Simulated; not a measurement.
Does this entry for AlZn₂SbH₁₂O₁₂ lie near equilibrium?

The cell is a Materials Project structure (computed, not necessarily an observed phase), taken as it stands.

Space group P-3 (No. 147); a = 5.4550, c = 9.9013 Å, γ = 120.00°.

```csv
site,Wyckoff,site symmetry,x,y,z
Al,1a,-3..,0.0000,0.0000,0.0000
Zn,2d,3..,0.6667,0.3333,0.9940
Sb,1b,-3..,0.0000,0.0000,0.5000
H5,6g,1,0.5412,0.8711,0.6114
H11,6g,1,0.6916,0.7147,0.8003
O17,6g,1,0.6954,0.6976,0.8991
O23,6g,1,0.6599,0.7807,0.6189
```

One atom of each set is listed.

Level of theory: DFT, PBE, plane waves and PAW, scalar-relativistic, 420 eV cutoff, Γ-centred 5×5×2 k-points, Fermi–Dirac smearing 0.02 eV.

(1) Do the atoms and the cell lie near the calculated equilibrium?

Results:

(1) Yes. The largest force is 0.099 eV/Å, on atom 17 (O: 1 H at 0.98 Å, 1 Al at 1.93 Å, 1 Zn at 2.13 Å; also 1 Zn at 2.17 Å), and the pressure is 0.1 GPa.

The run behind this (28 atoms in its input) took 37 s of wall time on one thread of Intel Xeon Platinum 8259CL (Skylake/Cascade Lake). The host was shared, and the program was a development build.
